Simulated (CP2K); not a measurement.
Runs of CP2K 2026.2 on KNbO3. The structure is cubic, space group Pm-3m (No. 221). The conventional cell has a = 4.029 Å, b = 4.029 Å, c = 4.029 Å, α = 90.00°, β = 90.00°, γ = 90.00°. Around Nb (site symmetry m-3m) lie 6 O at 2.01 Å. Around K (site symmetry m-3m) lie 12 O at 2.85 Å. O (site symmetry 4/mmm) has 2 Nb at 2.01 Å as nearest neighbours. Measurements of this composition are mostly on another form, of space group No. 38.

```csv
level,gap on the mesh (eV),pressure (GPa)
revPBE,1.51,4.1
PW91,1.49,(b)
MS2,(a),-2.2
PBEsol,1.44,-3.2
LDA,1.41,-6.6
```

Alike in all rows: task single point; potentials or basis POTENTIAL_UZH Nb GTH-PBE-q13, K GTH-PBE-q9, O GTH-PBE-q6; DZVP-MOLOPT-PBE-GTH basis; no spin polarisation; cell as given; k mesh 7 × 7 × 7; smearing fermi-dirac 0.05 eV.

Problem. Estimate the missing entries.

Solution. (a) 1.78; (b) 1.1.

Caveats: the potentials were made for another functional, which shifts forces and pressure; an odd mesh through Γ misses points on the zone boundary, where band edges often lie; the basis of atomic orbitals isn't converged, which shifts pressures, moduli and gaps.

A k mesh can miss the band edges, and the runs leave out spin-orbit coupling on Nb.

Wall times with 5 atoms in the input: LDA single point, 2.3 min; PW91 single point, 2.3 min; PBEsol single point, 2.4 min; revPBE single point, 2.5 min; MS2 single point, 5.8 min. They ran on one thread of Arm Neoverse N1. Launch command: `OMP_NUM_THREADS=1 cp2k.psmp -i knbo3_scf.inp -o knbo3_scf.out`. This isn't a like-for-like benchmark. The hosts were shared with other jobs, which can slow a run.
